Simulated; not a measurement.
## BaTi4O9: ab initio molecular dynamics

All numbers below come from an electronic-structure code, DFT PBE+U, scalar-relativistic, plane waves, PAW. The runs took a 420 eV cutoff, a shifted (0.5, 0.0, 0.5 steps) 4×1×2 mesh and Fermi–Dirac smearing (0.13 eV). The mesh is coarse. Spin–orbit coupling is left out, which matters for the heavy elements here. U_eff on d shells: Ti 4 eV. No spin polarisation.

28 atoms, starting at 1.04 times the perfect crystal's volume (space group Pmmn); Langevin thermostat at 1500 K (friction 0.02 fs⁻¹), fixed cell; 27 steps of 2 fs. The run is short and not equilibrated.

First frame:

```yaml
crystal:
  lattice:
    - [3.87718, 0.00000, 0.00000]
    - [0.00000, 15.00077, 0.00000]
    - [0.00000, 0.00000, 6.47484]
  atoms:
    - { symbol: Ba, position: [0.00000, 0.50000, 0.27101] }
    - { symbol: Ba, position: [0.50000, 0.00000, 0.72899] }
    - { symbol: Ti, position: [0.50000, 0.37855, 0.74268] }
    - { symbol: Ti, position: [0.00000, 0.12145, 0.25732] }
    - { symbol: Ti, position: [0.50000, 0.62145, 0.74268] }
    - { symbol: Ti, position: [0.00000, 0.87855, 0.25732] }
    - { symbol: Ti, position: [0.50000, 0.28804, 0.19321] }
    - { symbol: Ti, position: [0.00000, 0.21196, 0.80679] }
    - { symbol: Ti, position: [0.50000, 0.71196, 0.19321] }
    - { symbol: Ti, position: [0.00000, 0.78804, 0.80679] }
    - { symbol: O, position: [0.50000, 0.50000, 0.65946] }
    - { symbol: O, position: [0.00000, 0.00000, 0.34054] }
    - { symbol: O, position: [0.50000, 0.34733, 0.43469] }
    - { symbol: O, position: [0.00000, 0.15267, 0.56531] }
    - { symbol: O, position: [0.50000, 0.65267, 0.43469] }
    - { symbol: O, position: [0.00000, 0.84733, 0.56531] }
    - { symbol: O, position: [0.50000, 0.40089, 0.04065] }
    - { symbol: O, position: [0.00000, 0.09911, 0.95935] }
    - { symbol: O, position: [0.50000, 0.59911, 0.04065] }
    - { symbol: O, position: [0.00000, 0.90089, 0.95935] }
    - { symbol: O, position: [0.00000, 0.25931, 0.15089] }
    - { symbol: O, position: [0.50000, 0.24069, 0.84911] }
    - { symbol: O, position: [0.00000, 0.74069, 0.15089] }
    - { symbol: O, position: [0.50000, 0.75931, 0.84911] }
    - { symbol: O, position: [0.00000, 0.34768, 0.73964] }
    - { symbol: O, position: [0.50000, 0.15232, 0.26036] }
    - { symbol: O, position: [0.00000, 0.65232, 0.73964] }
    - { symbol: O, position: [0.50000, 0.84768, 0.26036] }
```

| Property | Result |
| --- | --- |
| Mean temperature over the second half | 1300 K |
| Mean pressure over the second half (kinetic part included) | -0.2 GPa |
| Mean potential energy above the perfect crystal (relaxed, at volume ratio 1; besides heat the difference comes from the volume, 4 % larger; its own run had another smearing, without effect beside its gap) | 143 meV/atom |
| Mean-square drift of Ba from first to last step (mean shift of all atoms removed) | 0.08 Å² |
| Mean-square drift of O from first to last step (mean shift of all atoms removed) | 0.08 Å² |
| Mean-square drift of Ti from first to last step (mean shift of all atoms removed) | 0.06 Å² |

Along the run (potential energy from its first value; pressure with the kinetic part):

```
t (fs) T (K)  ΔE_pot (meV/atom) P (GPa)
   0.0   1446                0.0     -4.7
   2.0   1578                2.1     -4.2
   4.0   1505               10.6     -3.8
   6.0   1389               24.4     -3.2
   8.0   1287               40.3     -2.6
  10.0   1143               56.0     -2.2
  12.0   1088               70.0     -1.9
  14.0   1130               82.5     -1.5
  16.0   1013               92.5     -1.3
  18.0   1040              100.2     -1.2
  20.0    924              106.5     -1.3
  22.0    939              111.3     -1.2
  24.0   1034              115.5     -1.1
  26.0    932              119.2     -1.2
  28.0   1022              121.4     -1.2
  30.0   1212              122.7     -1.1
  32.0   1178              124.7     -1.3
  34.0   1107              127.0     -1.5
  36.0   1111              128.4     -1.6
  38.0   1194              126.8     -1.6
  40.0   1227              125.2     -1.5
  42.0   1464              126.0     -1.0
  44.0   1409              129.4     -0.6
  46.0   1498              134.5      0.1
  48.0   1450              140.5      0.8
  50.0   1488              146.5      1.8
  52.0   1422              151.8      2.7
  54.0   1425              154.5      3.4
```

Cost: 1 run of about 34 core-minutes (earlier runs that led there not counted), on AMD EPYC (Zen 3) (shared hosts).